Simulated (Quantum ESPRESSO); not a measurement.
The system is MgSe.

```xyz
2
Lattice="0.0000 2.9689 2.9689 2.9689 0.0000 2.9689 2.9689 2.9689 0.0000" Properties=species:S:1:pos:R:3 pbc="T T T"
Se    4.4534    4.4534    4.4534
Mg    0.0000    0.0000    0.0000
```

The cell comes from a database or a generator and needn't be the stable form of this composition.

- Program: Quantum ESPRESSO 7.5
- Task: single point
- Functional: PBE
- Potentials or basis: SSSP 1.3 efficiency PBE
- Cutoff: 748 eV
- Density cutoff: 5987 eV
- k mesh: 8 × 8 × 8
- Occupations: fermi-dirac, width 0.05 eV
- Spin: no spin polarisation

On this cell: pressure 1.3 GPa; largest force zero by symmetry; band gap on the k mesh 2.66 eV, direct.

The same run follows on a disturbed copy (atoms moved at random, drawn with an rms of 0.05 Å):

```
Se Mg
1.0
     0.00000    2.96893    2.96893
     2.96893    0.00000    2.96893
     2.96893    2.96893    0.00000
Se Mg
1 1
Direct
  0.74436 0.75134 0.75082
  0.99579 0.00543 0.00750
```

**Question.** What changes?

**Answer.** The energy moves by +2.3 meV/atom; pressure 1.3 GPa; largest force 0.206 eV/Å; band gap on the k mesh 2.60 eV, direct.

Forces in eV/Å, atoms in the order of the input:
```
Se   0.156  0.114  0.071
Mg  -0.156 -0.114 -0.071
```

Stress tensor (GPa, compression positive):
```
 1.31 -0.26 -0.41
-0.26  1.32 -0.56
-0.41 -0.56  1.33
```

Of two timed runs behind this (PBE single point; inputs of 2 atoms), the shorter took 17 s of wall time and the longer 1.7 min, on one thread of Arm Neoverse V1. Launch command: `OMP_NUM_THREADS=1 pw.x -in pw.in > pw.out`. The hosts were shared with other jobs.
